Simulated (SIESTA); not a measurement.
The system is P.

```
P
1.0
     1.64774   -5.46504    0.00000
     1.64774    5.46504    0.00000
     0.00000    0.00000    4.54364
P
4
Direct
  0.90414 0.09586 0.58882
  0.09586 0.90414 0.41118
  0.59586 0.40414 0.08882
  0.40414 0.59586 0.91118
```

Base run:

| Item | Value |
| --- | --- |
| Program | SIESTA 5.4.2 |
| Functional | PBE |
| Potentials or basis | PseudoDojo 0.4 standard (PBE files) |
| Basis | DZP (energy shift 0.003 Ry) |
| Grid cutoff | 500 Ry |
| Energy shift | 0.003 Ry |
| k mesh | 8 × 8 × 6 |
| Occupations | fermi-dirac, width 0.05 eV |
| Spin | no spin polarisation |

Its results: band gap on the k mesh 0.13 eV, direct; pressure 3.6 GPa; largest force 0.611 eV/Å.

Q: After a change of settings the same cell gave: band gap on the k mesh 0.26 eV, direct; pressure 28.5 GPa; largest force 4.608 eV/Å. Which change was it?
A. functional from PBE to vdW-DF-cx
B. functional from PBE to PBEsol; potentials or basis from PseudoDojo 0.4 standard (PBE files) to PseudoDojo 0.4 standard (PBEsol files)
C. basis from DZP (energy shift 0.003 Ry) to DZP (energy shift 0.01 Ry); energy shift from 0.003 Ry to 0.01 Ry
D. basis from DZP (energy shift 0.003 Ry) to SZ (energy shift 0.003 Ry)

A: D.

Caveats: the basis of atomic orbitals isn't converged, which shifts pressures, moduli and gaps; the basis has no polarisation orbitals (some runs); the pressure on the cell as given is tens of GPa (some runs); forces of over 1 eV/Å show positions far from the minimum, so gaps and moduli don't describe the material at rest (some runs).

Wall-clock times with 4 atoms in the input: PBE band structure (2 runs), 23 to 44 s each; PBEsol band structure, 72 s; vdW-DF-cx band structure, 1.9 min; PBE single point, 2.5 min. They ran on one thread of various AMD EPYC, Arm Neoverse and Intel Xeon processors. Launch command of the longest: `siesta P.fdf > P.out 2>&1`. This isn't a like-for-like benchmark. The hosts were shared with other jobs, which can slow a run.
